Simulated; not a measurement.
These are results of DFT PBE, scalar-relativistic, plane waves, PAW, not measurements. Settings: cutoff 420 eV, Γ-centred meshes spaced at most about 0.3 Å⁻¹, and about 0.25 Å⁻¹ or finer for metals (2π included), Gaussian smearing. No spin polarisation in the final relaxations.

All energies are static (0 K, no zero-point motion). Lower structures may exist.

Question: Order these relaxed structures of SiP2 by energy, lowest first, with the energy over the lowest of them.
A.

```cif
data_structure
_symmetry_space_group_name_H-M 'I4/mmm'
_symmetry_Int_Tables_number 139
_cell_length_a 4.7400
_cell_length_b 4.7400
_cell_length_c 4.6708
_cell_angle_alpha 90.000
_cell_angle_beta 90.000
_cell_angle_gamma 90.000
_cell_volume 104.94
loop_
_atom_site_label
_atom_site_type_symbol
_atom_site_symmetry_multiplicity
_atom_site_Wyckoff_symbol
_atom_site_fract_x
_atom_site_fract_y
_atom_site_fract_z
_atom_site_occupancy
Si1 Si 2 b 0.00000 0.00000 0.50000 1
P1 P 4 c 0.00000 0.50000 0.00000 1
```

B.

```cif
data_structure
_symmetry_space_group_name_H-M 'P6/mmm'
_symmetry_Int_Tables_number 191
_cell_length_a 4.5743
_cell_length_b 4.5743
_cell_length_c 2.4445
_cell_angle_alpha 90.000
_cell_angle_beta 90.000
_cell_angle_gamma 120.000
_cell_volume 44.30
loop_
_atom_site_label
_atom_site_type_symbol
_atom_site_symmetry_multiplicity
_atom_site_Wyckoff_symbol
_atom_site_fract_x
_atom_site_fract_y
_atom_site_fract_z
_atom_site_occupancy
Si1 Si 1 b 0.00000 0.00000 0.50000 1
P1 P 2 d 0.33333 0.66667 0.50000 1
```

C.

```cif
data_structure
_symmetry_space_group_name_H-M 'Pa-3'
_symmetry_Int_Tables_number 205
_cell_length_a 5.7432
_cell_length_b 5.7432
_cell_length_c 5.7432
_cell_angle_alpha 90.000
_cell_angle_beta 90.000
_cell_angle_gamma 90.000
_cell_volume 189.43
loop_
_atom_site_label
_atom_site_type_symbol
_atom_site_symmetry_multiplicity
_atom_site_Wyckoff_symbol
_atom_site_fract_x
_atom_site_fract_y
_atom_site_fract_z
_atom_site_occupancy
Si1 Si 4 a 0.00000 0.00000 0.00000 1
P1 P 8 c 0.39087 0.39087 0.39087 1
```

D.

```cif
data_structure
_symmetry_space_group_name_H-M 'R-3m:H'
_symmetry_Int_Tables_number 166
_cell_length_a 6.4405
_cell_length_b 6.4405
_cell_length_c 8.3596
_cell_angle_alpha 90.000
_cell_angle_beta 90.000
_cell_angle_gamma 120.000
_cell_volume 300.30
loop_
_atom_site_label
_atom_site_type_symbol
_atom_site_symmetry_multiplicity
_atom_site_Wyckoff_symbol
_atom_site_fract_x
_atom_site_fract_y
_atom_site_fract_z
_atom_site_occupancy
Si1 Si 6 c 0.33333 0.66667 0.31163 1
P1 P 9 d 0.16667 0.33333 0.83333 1
P2 P 3 a 0.00000 0.00000 0.00000 1
```

Answer: C (0 meV/atom), B (479 meV/atom), D (656 meV/atom), A (755 meV/atom). Forms: C pyrite type, Pa-3; B P6/mmm; D R-3m; A I4/mmm. Counting P atoms around Si (those within 1.25 times the shortest such distance or 1.15 times the sum of covalent radii; a plus sign parts nearer from farther groups; the shortest distance is added where it is long for a bond): C has Si 6; B has Si 6 from 2.6 Å; D has Si 3+1; A has Si 4. C holds P–P pairs (shortest 2.17 Å); B holds Si–Si chains (shortest 2.44 Å) and P–P chains (shortest 2.44 Å); D holds Si–Si pairs (shortest 2.42 Å) and P–P bonds in all directions (shortest 2.32 Å); A holds P–P chains (shortest 2.34 Å).

The Pa-3 cell at 15.8 Å³/atom was relaxed from a cell as deposited in COD. With atoms moved at random, Pa-3 came back. Other cells relaxed within their symmetry can be saddle points. Some types were kept out of the candidates beforehand, so the set may lack a known form.

Timing: 4 of the runs behind this (PBE cell relaxation; inputs of 3 to 12 atoms) needed 22 to 42 s of wall time each, on one thread of Intel Xeon 6975P-C (Granite Rapids). Launch command: `dft run input.yaml --threads 1 --pin off --max-ram 2560MiB --backend cpu --events-out ev --progress --plain --runs-dir out`. The hosts were shared, so the times are rough. The program was a development build.
